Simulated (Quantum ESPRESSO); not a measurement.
# AlAs (F-43m) in Quantum ESPRESSO: a series of runs, part 2 of 3

Quantum ESPRESSO 7.5. Earlier steps stand in the parts before.

## Step 3: Phonons and Raman activities, LDA

pw.in reads:

```
&CONTROL
  calculation = 'scf'
  prefix = 'pwscf'
  outdir = './tmp'
  pseudo_dir = './pseudo'
  tprnfor = .true.
  tstress = .true.
  disk_io = 'low'
/
&SYSTEM
  ibrav = 0
  nat = 2
  ntyp = 2
  ecutwfc = 80
  nbnd = 15
  occupations = 'smearing'
  smearing = 'fd'
  degauss = 0.00367493
/
&ELECTRONS
  conv_thr = 4d-10
  electron_maxstep = 120
  mixing_beta = 0.5
/
ATOMIC_SPECIES
As    74.9216 As.upf
Al    26.9815 Al.upf
CELL_PARAMETERS angstrom
   0.0000000000    2.8304000000    2.8304000000
   2.8304000000    0.0000000000    2.8304000000
   2.8304000000    2.8304000000    0.0000000000
ATOMIC_POSITIONS crystal
As     0.7500000000    0.7500000000    0.7500000000
Al     0.0000000000    0.0000000000    0.0000000000
K_POINTS automatic
4 4 4 1 1 1
```

relax.in reads:

```
&CONTROL
  calculation = 'vc-relax'
  prefix = 'pwscf'
  outdir = './tmp'
  pseudo_dir = './pseudo'
  tprnfor = .true.
  tstress = .true.
  disk_io = 'low'
  nstep = 40
  forc_conv_thr = 0.0001
  etot_conv_thr = 1d-06
/
&SYSTEM
  ibrav = 0
  nat = 2
  ntyp = 2
  ecutwfc = 80
  nbnd = 15
  occupations = 'smearing'
  smearing = 'fd'
  degauss = 0.00367493
/
&ELECTRONS
  conv_thr = 4d-10
  electron_maxstep = 120
  mixing_beta = 0.5
/
&IONS
  ion_dynamics = 'bfgs'
/
&CELL
  cell_dynamics = 'bfgs'
  press = 0
  press_conv_thr = 0.2
/
ATOMIC_SPECIES
As    74.9216 As.upf
Al    26.9815 Al.upf
CELL_PARAMETERS angstrom
   0.0000000000    2.8304000000    2.8304000000
   2.8304000000    0.0000000000    2.8304000000
   2.8304000000    2.8304000000    0.0000000000
ATOMIC_POSITIONS crystal
As     0.7500000000    0.7500000000    0.7500000000
Al     0.0000000000    0.0000000000    0.0000000000
K_POINTS automatic
4 4 4 1 1 1
```

scf2.in reads:

```
&CONTROL
  calculation = 'scf'
  prefix = 'pwscf'
  outdir = './tmp'
  pseudo_dir = './pseudo'
  tprnfor = .true.
  tstress = .true.
  disk_io = 'low'
/
&SYSTEM
  ibrav = 0
  nat = 2
  ntyp = 2
  ecutwfc = 80
  nbnd = 15
  occupations = 'fixed'
/
&ELECTRONS
  conv_thr = 1d-13
  electron_maxstep = 120
  mixing_beta = 0.5
  startingpot = 'file'
  startingwfc = 'file'
/
ATOMIC_SPECIES
As    74.9216 As.upf
Al    26.9815 Al.upf
CELL_PARAMETERS angstrom
   0.0000000000    2.8113607576    2.8113607576
   2.8113607576    0.0000000000    2.8113607576
   2.8113607576    2.8113607576    0.0000000000
ATOMIC_POSITIONS crystal
As     0.7500000000    0.7500000000    0.7500000000
Al     0.0000000000    0.0000000000    0.0000000000
K_POINTS automatic
4 4 4 1 1 1
```

ph.in reads:

```
raman of AlAs
&INPUTPH
  prefix = 'pwscf'
  outdir = './tmp'
  tr2_ph = 1d-16
  fildyn = 'dyn'
  niter_ph = 60
  alpha_mix(1) = 0.7
  epsil = .true.
/
0.0000000000 0.0000000000 0.0000000000
```

dynmat.in reads:

```
&INPUT
  fildyn = 'dyn'
  asr = 'crystal'
  lperm = .true.
  filout = 'dynmat.disp'
  fileig = 'dynmat.eig'
/
```

dynmat_lo.in reads:

```
&INPUT
  fildyn = 'dyn'
  asr = 'crystal'
  filout = 'dynmat_lo.disp'
  fileig = 'dynmat_lo.eig'
  q(1) = 0
  q(2) = 0
  q(3) = 1
/
```

scf_1x+.in reads:

```
&CONTROL
  calculation = 'scf'
  prefix = 'pwscf'
  outdir = './tmp'
  pseudo_dir = './pseudo'
  tprnfor = .true.
  disk_io = 'low'
/
&SYSTEM
  ibrav = 0
  nat = 2
  ntyp = 2
  ecutwfc = 80
  nbnd = 15
  occupations = 'fixed'
/
&ELECTRONS
  conv_thr = 1d-12
  electron_maxstep = 120
  mixing_beta = 0.5
/
ATOMIC_SPECIES
As    74.9216 As.upf
Al    26.9815 Al.upf
CELL_PARAMETERS angstrom
   0.0000000000    2.8113607576    2.8113607576
   2.8113607576    0.0000000000    2.8113607576
   2.8113607576    2.8113607576    0.0000000000
ATOMIC_POSITIONS crystal
As     0.7473322527    0.7526677473    0.7526677473
Al     0.0000000000    0.0000000000    0.0000000000
K_POINTS automatic
4 4 4 1 1 1
```

eps_1x+.in reads:

```
dielectric tensor, atom 1 moved
&INPUTPH
  prefix = 'pwscf'
  outdir = './tmp'
  tr2_ph = 1d-15
  epsil = .true.
  trans = .false.
  zeu = .false.
/
0.0 0.0 0.0
```

scf_1x-.in reads:

```
&CONTROL
  calculation = 'scf'
  prefix = 'pwscf'
  outdir = './tmp'
  pseudo_dir = './pseudo'
  tprnfor = .true.
  disk_io = 'low'
/
&SYSTEM
  ibrav = 0
  nat = 2
  ntyp = 2
  ecutwfc = 80
  nbnd = 15
  occupations = 'fixed'
/
&ELECTRONS
  conv_thr = 1d-12
  electron_maxstep = 120
  mixing_beta = 0.5
/
ATOMIC_SPECIES
As    74.9216 As.upf
Al    26.9815 Al.upf
CELL_PARAMETERS angstrom
   0.0000000000    2.8113607576    2.8113607576
   2.8113607576    0.0000000000    2.8113607576
   2.8113607576    2.8113607576    0.0000000000
ATOMIC_POSITIONS crystal
As     0.7526677473    0.7473322527    0.7473322527
Al     0.0000000000    0.0000000000    0.0000000000
K_POINTS automatic
4 4 4 1 1 1
```

eps_1x-.in reads:

```
dielectric tensor, atom 1 moved
&INPUTPH
  prefix = 'pwscf'
  outdir = './tmp'
  tr2_ph = 1d-15
  epsil = .true.
  trans = .false.
  zeu = .false.
/
0.0 0.0 0.0
```

Potentials or basis: PseudoDojo 0.4.1 SR LDA standard.

The run is started by

```sh
> OMP_NUM_THREADS=1 pw.x -in pw.in > pw.out
> OMP_NUM_THREADS=1 pw.x -in relax.in > relax.out
> OMP_NUM_THREADS=1 pw.x -in scf2.in > scf2.out
> OMP_NUM_THREADS=1 ph.x -in ph.in > ph.out
> OMP_NUM_THREADS=1 dynmat.x -in dynmat.in > dynmat.out
> OMP_NUM_THREADS=1 dynmat.x -in dynmat_lo.in > dynmat_lo.out
> OMP_NUM_THREADS=1 pw.x -in scf_1x+.in > scf_1x+.out
> OMP_NUM_THREADS=1 ph.x -in eps_1x+.in > eps_1x+.out
> OMP_NUM_THREADS=1 pw.x -in scf_1x-.in > scf_1x-.out
> OMP_NUM_THREADS=1 ph.x -in eps_1x-.in > eps_1x-.out
> OMP_NUM_THREADS=1 pw.x -in scf_1y+.in > scf_1y+.out
> OMP_NUM_THREADS=1 ph.x -in eps_1y+.in > eps_1y+.out
> OMP_NUM_THREADS=1 pw.x -in scf_1y-.in > scf_1y-.out
> OMP_NUM_THREADS=1 ph.x -in eps_1y-.in > eps_1y-.out
> OMP_NUM_THREADS=1 pw.x -in scf_1z+.in > scf_1z+.out
> OMP_NUM_THREADS=1 ph.x -in eps_1z+.in > eps_1z+.out
> OMP_NUM_THREADS=1 pw.x -in scf_1z-.in > scf_1z-.out
> OMP_NUM_THREADS=1 ph.x -in eps_1z-.in > eps_1z-.out
```

pw.out:

```text
This program is part of the open-source Quantum ESPRESSO suite
     for quantum simulation of materials; please cite
[... 9 lines left out ...]
     --------------------
     sticks:   dense  smooth     PW     G-vecs:    dense   smooth      PW
     Sum        1261    1261    367                29603    29603    4645

     Using Slab Decomposition

     bravais-lattice index     =            0
     lattice parameter (alat)  =       7.5642  a.u.
     unit-cell volume          =     306.0343 (a.u.)^3
     number of atoms/cell      =            2
     number of atomic types    =            2
     number of electrons       =        18.00
     number of Kohn-Sham states=           15
     kinetic-energy cutoff     =      80.0000  Ry
     charge density cutoff     =     320.0000  Ry
     scf convergence threshold =      4.0E-10
     mixing beta               =       0.5000
     number of iterations used =            8  plain     mixing
[... 176 lines left out ...]

          k =-0.6187 0.0884 0.0884 (  3703 PWs)   bands (ev):

   -28.3200 -28.3178 -28.3177 -28.3079 -28.3066  -3.8309   1.0351   3.6128
     4.2253   8.0501   9.2813  14.9309  15.1967  17.0106  18.0255

          k = 0.2652 0.2652 0.2652 (  3693 PWs)   bands (ev):
[... 6 lines left out ...]
   -28.3191 -28.3184 -28.3182 -28.3074 -28.3071  -3.9786   1.1102   3.0863
     4.9010   9.0225  12.0361  12.7216  13.6917  14.7335  15.3404

     the Fermi energy is     7.0590 ev

!    total energy              =    -216.74410813 Ry
     estimated scf accuracy    <          3.1E-10 Ry
     smearing contrib. (-TS)   =      -0.00000000 Ry
     internal energy E=F+TS    =    -216.74410812 Ry

     The total energy is F=E-TS. E is the sum of the following terms:
     one-electron contribution =    -135.67666155 Ry
     hartree contribution      =      74.95991141 Ry
     xc contribution           =     -48.98863194 Ry
     ewald contribution        =    -107.03872604 Ry

     convergence has been achieved in   9 iterations

     Forces acting on atoms (cartesian axes, Ry/au):

     atom    1 type  1   force =     0.00000000    0.00000000    0.00000000
     atom    2 type  2   force =    -0.00000000   -0.00000000   -0.00000000

     Total force =     0.000000     Total SCF correction =     0.000000

     Computing stress (Cartesian axis) and pressure

          total   stress  (Ry/bohr**3)                   (kbar)     P=      -15.19
  -0.00010327   0.00000000  -0.00000000          -15.19        0.00       -0.00
   0.00000000  -0.00010327   0.00000000            0.00      -15.19        0.00
  -0.00000000   0.00000000  -0.00010327           -0.00        0.00      -15.19

=------------------------------------------------------------------------------=
   JOB DONE.
=------------------------------------------------------------------------------=
```

Results:

| Item | Value |
| --- | --- |
| Free energy | -2948.9576 eV |
| Relaxed volume | 22.22 Å³/atom |
| Relaxed cell | a = 3.976 Å, b = 3.976 Å, c = 3.976 Å, α = 60.00°, β = 60.00°, γ = 60.00° |
| Space group after relaxing (to 0.05 Å) | F-43m (No. 216) |
| Pressure after relaxing | -0.1 GPa |
| Electronic dielectric tensor (diagonal) | 9.82 |
| Born charges (mean of the diagonal) | As -2.19; Al +2.12 e |
| Highest phonon frequency at Γ, LO-TO splitting left out | 359 cm⁻¹ |
| Static dielectric tensor (diagonal) | 11.83 |

The path:
| step | energy change (eV) | largest force (eV/Å) | pressure (GPa) | volume (Å³) |
| --- | --- | --- | --- | --- |
| 1 | 0.0000 | 0.0000 | -1.52 | 45.35 |
| 2 | -0.0027 | 0.0000 | -0.95 | 45.00 |
| 3 | -0.0044 | 0.0000 | -0.06 | 44.48 |
| 4 | -0.0044 | 0.0000 | 0.00 | 44.44 |

Final structure:
```yaml
crystal:
  lattice:
    - [0.00000, 2.81136, 2.81136]
    - [2.81136, 0.00000, 2.81136]
    - [2.81136, 2.81136, 0.00000]
  atoms:
    - { symbol: As, position: [0.75000, 0.75000, 0.75000] }
    - { symbol: Al, position: [0.00000, 0.00000, 0.00000] }
```

Levels at points of the mesh, in eV from the valence-band top:
```
           k point  band 5  band 6  band 7  band 8  band 9  band 10  band 11  band 12  band 13  band 14
(0.12, 0.12, 0.12)  -34.39  -11.71   -1.30    0.00    0.00     2.93     4.75     4.75     4.86     8.64
```

Phonon frequencies in cm⁻¹ (negative: imaginary):
| q point | frequencies |
| --- | --- |
| (0.000, 0.000, 0.000) | 6 6 6 359 359 359 |

Electronic dielectric tensor:
```
9.82 0.00 0.00
0.00 9.82 0.00
0.00 0.00 9.82
```

Born effective charge tensors (e):
atom 1, As
```
-2.19  0.00  0.00
 0.00 -2.19  0.00
 0.00  0.00 -2.19
```
atom 2, Al
```
2.12 0.00 0.00
0.00 2.12 0.00
0.00 0.00 2.12
```

Optical modes at Γ, degenerate ones joined, polar ones without the macroscopic field:
| cm⁻¹ | components | symmetry | active in | IR intensity, summed ((D/Å)²/amu) |
| --- | --- | --- | --- | --- |
| 359 | 3 | T2 | IR and Raman | 16.22 |

Zone-centre frequencies without and with the macroscopic field along z (cm⁻¹):
|  | optical modes in rising order |
| --- | --- |
| without | 359 359 359 |
| with the field | 359 359 394 |

Static dielectric tensor, electrons and zone-centre modes:
```
11.83  0.00  0.00
 0.00 11.83  0.00
 0.00  0.00 11.83
```

Non-resonant Raman activities from finite differences of the dielectric tensor, degenerate modes summed:
```csv
cm⁻¹,modes,symmetry,activity (Å⁴/amu)
359,3,T2,324.3
```

Volume times the derivative of the susceptibility by an atom's move (Å²), components over 0.05:
| atom | move | component | value |
| --- | --- | --- | --- |
| 1 As | x | yz | -10.10 |
| 1 As | y | xz | -10.10 |
| 1 As | z | xy | -10.10 |
| 2 Al | x | yz | 10.10 |
| 2 Al | y | xz | 10.10 |
| 2 Al | z | xy | 10.10 |

Caveat: the k mesh is coarse; the Born charges break their sum rule by 0.07 e, a sign of too thin a mesh.

[end of part 2 of 3]
